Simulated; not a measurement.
**Property card for KMnF3**

Theory: DFT PBE+U, scalar-relativistic, plane waves, PAW.

Cutoff 420 eV; k points 6×6×6 on the computed 5-atom cell (Γ-centred); Gaussian smearing, width 0.02 eV; U_eff Mn 3.90 eV on the d shells (Löwdin-orthogonalised atomic orbitals); collinear spin from starting moments 0 4.69 0 0 0 μB.

The structure is relaxed at this level of theory with its symmetry kept.

It takes space group Pm-3m (No. 221, cubic). Conventional cell: a = 4.277 Å, b = 4.277 Å, c = 4.277 Å, α = 90.00°, β = 90.00°, γ = 90.00°. Around K (site symmetry m-3m) lie 12 F at 3.02 Å. Around Mn (site symmetry m-3m) lie 6 F at 2.14 Å. F (site symmetry 4/mmm) has 2 Mn at 2.14 Å as nearest neighbours.

- Volume per atom: 105.6 bohr³
- Kohn–Sham band gap: 2.70 eV, indirect from (-0.026, -0.500, -0.500) to Γ
- Löwdin character of the top 1 eV of the valence band: Mn 3d 54 %, F 2p 44 %
- Löwdin character of the lowest 1 eV of the conduction band: K 4s 50 %, Mn 4s 26 %, F 2s 17 %
- Electron masses at the edge by Cartesian direction of the standard setting (m_e; degenerate bands sorted by energy; no spin-orbit coupling): x: 0.50; y: 0.50; z: 0.50
- Hole masses at the edge by Cartesian direction of the standard setting (m_e; degenerate bands sorted by energy; no spin-orbit coupling): x: over 30; y: 0.72; z: 0.72
- Bulk modulus: 60 GPa
- Its pressure derivative: 4.6
- Bader charges (e): K (1 in the cell) 0.89, Mn (1 in the cell) 1.62, F (3 in the cell) -0.84
- Total moment: 5.00 μB per cell
- Site moments (μB; atoms counted from 1 over the whole cell): Mn (atom 2) 4.27, F (atom 3) 0.05, F (atom 4) 0.05, F (atom 5) 0.05

The state reached may not be the lowest one.

Only this magnetic start was tried.

Symmetry holds off the tilts and polar distortions that many cubic perovskites undergo.

Cost: 11 runs of about 3.6 core-minutes in all, on Arm Neoverse V1 (shared hosts).